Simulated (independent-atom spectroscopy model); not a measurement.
# KNdTe₂: photoelectron survey

Material: KNdTe₂, density 4.925 g/cm³ (from a cell in the Crystallography Open Database). Simulated survey. Each area is atoms × Dirac-Hartree-Slater cross section × dipole angular factor (unpolarised light) × TPP-2M mean free path, with flat transmission and tabulated elemental binding energies, so there are no chemical shifts. The TPP-2M gap parameter is set to 0, which shortens the paths if the solid is an insulator. At this photon energy non-dipole terms are ignored and TPP-2M is extrapolated. Listed are full shells bound by more than 14 eV, with kinetic energy above 150 eV and area above 1 % of the strongest (a doublet is listed only if both partners pass the cuts on binding and kinetic energy, and then whole if its stronger partner passes 1 %); Auger lines and the 2s levels of N, O and F are left out, and shallow levels are bands in real solids.

Input settings:

```yaml
task: "xps"
elements: ["K", "Nd", "Te"]
counts: [1, 1, 2]
density: 4.925   # g/cm^3
photon_energy: 9251.7   # eV
source_analyser_angle: 54.7   # deg
valence_electrons: 22
tpp_gap_parameter: 0.0   # eV
```

Conditions: photon energy 9251.7 eV, 54.7° between source and analyser.

| binding energy (eV) | assignment | relative intensity |
| --- | --- | --- |
| 21.1 | Nd 5p | 1.1 |
| 40.4 | Te 4d5/2 | 1.0 |
| 41.9 | Te 4d3/2 | 0.77 |
| 103.3 | Te 4p | 7.9 |
| 120.5 | Nd 4d | 2.9 |
| 169.4 | Te 4s | 4.4 |
| 224.6 | Nd 4p3/2 | 5.1 |
| 243.3 | Nd 4p1/2 | 3.0 |
| 319.2 | Nd 4s | 3.6 |
| 378.6 | K 2s | 2.3 |
| 573.0 | Te 3d5/2 | 6.4 |
| 583.4 | Te 3d3/2 | 4.7 |
| 820.8 | Te 3p3/2 | 25.0 |
| 870.8 | Te 3p1/2 | 14.5 |
| 980.4 | Nd 3d5/2 | 8.1 |
| 1003.3 | Nd 3d3/2 | 6.0 |
| 1006.0 | Te 3s | 19.1 |
| 1297.0 | Nd 3p3/2 | 21.5 |
| 1403.0 | Nd 3p1/2 | 12.5 |
| 1575.0 | Nd 3s | 13.3 |
| 3608.4 | K 1s | 23.0 |
| 4341.0 | Te 2p3/2 | 100.0 |
| 4612.0 | Te 2p1/2 | 56.2 |
| 4939.0 | Te 2s | 53.6 |
| 6208.0 | Nd 2p3/2 | 61.1 |
| 6722.0 | Nd 2p1/2 | 31.4 |
| 7126.0 | Nd 2s | 19.9 |

Question: How do the shares of the listed intensity compare with the atomic fractions?

Answer: Te: 57.7 % of the intensity, 50.0 % of the atoms; Nd: 37.3 % of the intensity, 25.0 % of the atoms; K: 5.0 % of the intensity, 25.0 % of the atoms. Subshell cross sections and mean free paths differ from peak to peak.
